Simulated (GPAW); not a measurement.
This GPAW 26.7.0 run on SiTe2 needs a look.

run.py

```python
import json
import numpy as np
from ase import Atoms
from ase.constraints import FixSymmetry
from ase.io import write
from ase.optimize import BFGS
from phonopy import Phonopy
from phonopy.structure.atoms import PhonopyAtoms
from gpaw import GPAW, PW, setup_paths

setup_paths.insert(0, '.')

atoms = Atoms(['Te', 'Te', 'Si'],
              cell=[[3.8004703723, 0.0, 0.0],
                    [-1.9002351861, 3.2913038887, 0.0],
                    [0.0, 0.0, 7.0790864]],
              scaled_positions=[[0.6666666667, 0.3333333333, 0.2265916],
                                [0.3333333333, 0.6666666667, 0.7734084],
                                [0.0, 0.0, 0.0]],
              pbc=True)

calc = GPAW(mode=PW(510),
            xc='GGA_X_PW91+GGA_C_PW91',
            kpts={'size': (4, 4, 2), 'gamma': True},
            occupations={'name': 'fermi-dirac', 'width': 0.05},
            nbands=7,
            convergence={'density': 1e-06, 'eigenstates': 1e-09},
            maxiter=75,
            txt='gpaw.txt')
atoms.calc = calc
atoms.set_constraint(FixSymmetry(atoms))
BFGS(atoms, trajectory='relax.traj', logfile='-').run(fmax=0.005, steps=40)
atoms.set_constraint()
energy = atoms.get_potential_energy()
forces = atoms.get_forces()
stress = atoms.get_stress()
calc.write('gs.gpw')
write('result.traj', atoms)
print('Cell:', atoms.cell.cellpar().round(4))
print(atoms.get_scaled_positions().round(5))

def force_constants(scale):
    unit = PhonopyAtoms(symbols=atoms.get_chemical_symbols(), cell=atoms.cell[:] * scale**(1 / 3),
                        scaled_positions=atoms.get_scaled_positions())
    ph = Phonopy(unit, supercell_matrix=np.diag([2, 2, 1]), primitive_matrix=np.eye(3), symprec=1e-4)
    ph.generate_displacements(distance=0.01)
    forces = []
    for i, sc in enumerate(ph.supercells_with_displacements):
        a = Atoms(sc.symbols, cell=sc.cell, scaled_positions=sc.scaled_positions, pbc=True)
        c = GPAW(mode=PW(510),
                 xc='GGA_X_PW91+GGA_C_PW91',
                 kpts={'size': (2, 2, 2), 'gamma': True},
                 occupations={'name': 'fermi-dirac', 'width': 0.05},
                 nbands=16,
                 convergence={'density': 1e-06, 'eigenstates': 1e-09},
                 maxiter=75,
                 symmetry={'point_group': False},
                 txt=f'disp-{scale:.3f}-{i:02d}.txt')
        a.calc = c
        f = a.get_forces()
        forces.append(f - f.mean(axis=0))
        print(f'displacement {i}: drift', f.mean(axis=0).round(5), flush=True)
    ph.forces = forces
    ph.produce_force_constants()
    ph.symmetrize_force_constants()
    return ph

qpoints = [[0.0, 0.0, 0.0], [0.0, 0.5, 0.0], [0.5, 0.0, 0.0], [0.5, 0.5, 0.0]]
results = {}
for scale in [1.0]:
    ph = force_constants(scale)
    ph.run_qpoints(qpoints)
    nu = ph.qpoints.frequencies * 33.35641  # THz to cm^-1
    results[f'{scale:.3f}'] = nu.tolist()
    for qp, f in zip(qpoints, nu):
        print(scale, np.round(qp, 4), f.round(2))

path = atoms.cell.bandpath('GMKGALHA,LM,KH', npoints=60, eps=1e-4)
ph.run_qpoints(path.kpts)
results['path'] = (ph.qpoints.frequencies * 33.35641).tolist()
results['path_q'] = path.kpts.tolist()
x, ticks, names = path.get_linear_kpoint_axis()
results['axis'] = [x.tolist(), list(ticks), names]
ph.run_mesh([15, 15, 15], is_gamma_center=True)
ph.run_thermal_properties(temperatures=[0, 100, 200, 300, 500, 800], cutoff_frequency=0.05)
tp = ph.thermal_properties
results['thermal'] = [list(v) for v in (tp.temperatures, tp.free_energy, tp.entropy, tp.heat_capacity)]
for t, fv, s, cv in zip(*results['thermal']):
    print(f'{t:6.0f} K  F {fv:9.4f} kJ/mol  S {s:9.4f} J/K/mol  Cv {cv:9.4f} J/K/mol')
json.dump(results, open('phonons.json', 'w'))
```

Potentials or basis: PAW data sets generated in the run's folder for this functional, pw.

Command:

```bash
$ gpaw-setup -f GGA_X_PW91+GGA_C_PW91 Si Te
$ OMP_NUM_THREADS=1 python run.py
```

gpaw.txt:

```text
__  _  _
 | _ |_)|_||  |
 |__||  | ||/\| - 26.7.0

Input parameters:
  mode=PW(ecut=510.0),
  convergence={'density': 1e-06, 'eigenstates': 1e-09},
  kpts=MonkhorstPack(size=(4, 4, 2), gamma=True),
  maxiter=75,
  nbands=7,
  occupations=Occupations(name='fermi-dirac', width=0.05),
  xc=XC(name='GGA_X_PW91+GGA_C_PW91')
```

On the terminal:

```text
Traceback (most recent call last):
[... 18 lines left out ...]
  File "new/builder.py", line 564, in calculate_number_of_bands
ValueError: Too few bands!  Electrons: 16.0, bands: 7
```

Task: How did it end, and where is the flaw?

Result: The program refused the input. The input holds a flaw that was put in on purpose: fewer bands than the electrons need (nbands = 7).

The PW91 phonon run behind this lasted 3.8 s of wall time on one thread of Arm Neoverse V1. The host was shared, so the time is rough.
